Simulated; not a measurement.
## ZrMo2: settings compared

The input file (plane waves):

```yaml
crystal:
  lattice:
    - [0.0, 3.81817789, 3.81817789]
    - [3.81817789, 0.0, 3.81817789]
    - [3.81817789, 3.81817789, 0.0]
  atoms:
    - { symbol: Zr, position: [0.0, 0.0, 0.0] }
    - { symbol: Zr, position: [0.25, 0.25, 0.25] }
    - { symbol: Mo, position: [0.625, 0.625, 0.625] }
    - { symbol: Mo, position: [0.125, 0.625, 0.625] }
    - { symbol: Mo, position: [0.625, 0.625, 0.125] }
    - { symbol: Mo, position: [0.625, 0.125, 0.625] }
kpoints:
  mp_grid: { grid: [4, 4, 4], shift: [0, 0, 0] }
magnetization:
  spin_polarized: true
scf:
  occupations: { method: cold, width: 0.188 }
hamiltonian:
  pseudopotentials: { kind: paw }
  xc: pbesol
basis:
  ecutwfc: 420
output:
  forces: true
  stress: true
  eigenvalues: true
```

Run with:

```bash
dft run input.yaml --threads 1 --pin off --max-ram 2560MiB --backend cpu --events-out ev --progress --plain --runs-dir out
```

Origin of the cell: a database entry, scaled a little.

Output of this run (shortened):

```
SCF iter   1: F=—  HF=-27861.871050 eV  Δρ=9.11e-2  dr2=1.04e2  dr2_m=0.00e0  M=0.000 μB ∫|m|=0.000 μB
SCF iter   2: F=—  HF=-27850.464775 eV  S|Δr|=    0.00e0  Δρ=4.12e-2  dr2=1.52e1  dr2_m=0.00e0  M=0.000 μB ∫|m|=0.000 μB  defer=49
SCF iter   3: F=—  HF=-27839.295610 eV  S|Δr|=    6.58e0  Δρ=5.53e-2  dr2=2.04e-1  dr2_m=2.90e0  M=9.773 μB ∫|m|=9.773 μB  defer=54
SCF iter   4: F=—  HF=-27845.854145 eV  Δρ=4.94e-2  dr2=4.86e-1  dr2_m=2.00e0  M=1.903 μB ∫|m|=1.903 μB  defer=106
SCF iter   5: F=—  HF=-27846.908760 eV  S|Δr|=    0.00e0  Δρ=3.43e-2  dr2=2.34e-1  dr2_m=9.79e-1  M=1.084 μB ∫|m|=1.084 μB  defer=112
[… 2 lines left out …]
SCF iter   8: F=—  HF=-27847.898515 eV  S|Δr|=    0.00e0  Δρ=2.84e-4  dr2=7.28e-4  dr2_m=0.00e0  M=0.000 μB ∫|m|=0.000 μB  defer=46
SCF iter   9: F=—  HF=-27847.898434 eV  S|Δr|=    0.00e0  Δρ=1.29e-4  dr2=6.92e-5  dr2_m=0.00e0  M=0.000 μB ∫|m|=0.000 μB  defer=46
SCF iter  10: F=—  HF=-27847.898426 eV  S|Δr|=    0.00e0  Δρ=3.81e-5  dr2=6.04e-6  dr2_m=0.00e0  M=0.000 μB ∫|m|=0.000 μB  defer=46
SCF iter  11: F=—  HF=-27847.898425 eV  S|Δr|=    0.00e0  Δρ=5.50e-6  dr2=1.27e-7  dr2_m=0.00e0  M=0.000 μB ∫|m|=0.000 μB  defer=46
SCF iter  12: F=-27847.898425 eV  HF=-27847.898425 eV  S|Δr|=    0.00e0  Δρ=3.71e-7  dr2=5.04e-10  dr2_m=0.00e0  M=0.000 μB ∫|m|=0.000 μB
SCF 1 converged in 12 iterations: F = -27847.898425 eV  dr2 = 5.04e-10
this state was not tested for a lower state beside it, because cold or Methfessel-Paxton smearing, or corrected tetrahedra, fill the levels in a way that the test cannot read (fill_not_monotonic; see scf.lower_state_search)
SCF converged after 12 iterations
Magnetization: 0.0000 μB (40.0000 up, 40.0000 down)
Absolute magnetization: 0.0000 μB (∫|ρ↑−ρ↓|)
Spin contamination: 0.0000 ħ² per cell (⟨S²⟩ above its minimum at these occupations)
Per-site moments (μB) at R_I (Å): [(0.0, 1.305920), (0.0, 1.305920), (0.0, 1.113692), (0.0, 1.113692), (0.0, 1.113692), (0.0, 1.113692)]
Free energy (F): -27847.898425 eV
Harris-Foulkes:  -27847.898425 eV  (|F-HF|=1.38e-10)
Internal energy: -27847.936140 eV  (E = F + TS)
E sigma→0 (E₀):  -27847.910997 eV
Entropy (-TS):   0.037715 eV (6.286 meV/atom)
Fermi energy:    16.990941 eV
--- Per-component energies (eV) ---
  E_band       = -526.465225
  E_kinetic    = 2422.493767
  E_local      = -5010.231318  (includes V_loc(G=0)·N_el)
  E_nonlocal   = 741.042644
  E_hartree    = 1677.398830
  E_xc         = -1048.027505
  E_vxc        = -1291.177021  (∫ρ·V_xc dr)
  E_paw        = -18374.931256  (= ΣΔE_a)
  E_vpaw       = -743.391663  (= ΣTr[D̂ρ^β])
  E_aug_tail   = 0.000197  (compensation charges beyond the density's cutoff)
  E_ewald      = -8256.850137
  E_core_change = 1.168638  (= ΣΔE_core)
[… 5 lines left out …]
  atom   2  Zr     0.000000     0.000000     0.000000
  atom   3  Mo     0.000000    -0.000000     0.000000
  atom   4  Mo     0.000000    -0.000000     0.000000
  atom   5  Mo     0.000000    -0.000000    -0.000000
  atom   6  Mo     0.000000    -0.000000    -0.000000
  max |Σ_I F_I| component: 4.63e-18 eV/Å
--- Stress (GPa, compression-positive) ---
       -7.762239       0.000000      -0.000000
        0.000000      -7.762239       0.000000
        0.000000      -0.000000      -7.762239
  P = ⅓ Tr σ = -7.7622 GPa (-77.622 kbar)
```

The same input was run again with these changes:

1. `magnetization` { spin_polarized: true } → { spin_polarized: true } (starts: small); typed moments: Zr1 0.2, Zr2 0.2, Mo3 0.2, Mo4 0.2, Mo5 0.2, Mo6 0.2
2. `basis.xc_grid` default → 1
3. `scf.eigensolver.kind` default → davidson
4. `scf.mixing.preconditioner` default → resta; `scf.mixing.algorithm` default → anderson; `scf.mixing.beta` default → 0.3

| run | end | SCF iterations | P (GPa) | max force component (eV/Å) | moment (μB) | ΔE(σ→0) (meV/atom) |
| --- | --- | --- | --- | --- | --- | --- |
| base | converged | 12 | -7.76 | 0.000 | 0.00 | 0 |
| 1 | converged | 11 | -7.76 | 0.000 | 0.00 | 0.00 |
| 2 | converged | 12 | -7.76 | 0.000 | 0.00 | 0.00 |
| 3 | converged | 12 | -7.76 | 0.000 | 0.00 | 0.00 |
| 4 | converged | 16 | -7.76 | 0.000 | 0.00 | 0.00 |

Energies are compared only where functional, datasets, charge and starting cell are the same.

Caveats of the base run: no moments, though an odd count or open d shells may carry them; spin is on but no moment was typed; the k mesh is coarse if the cell is a metal; wide smearing.

Run 1: a starting moment was lost.

The base run ran for 4.6 s on 1 thread of Intel(R) Xeon(R) Platinum 8375C CPU @ 2.90GHz (Ice Lake) (shared host), peak memory 0.5 GiB, from the program's own first density.
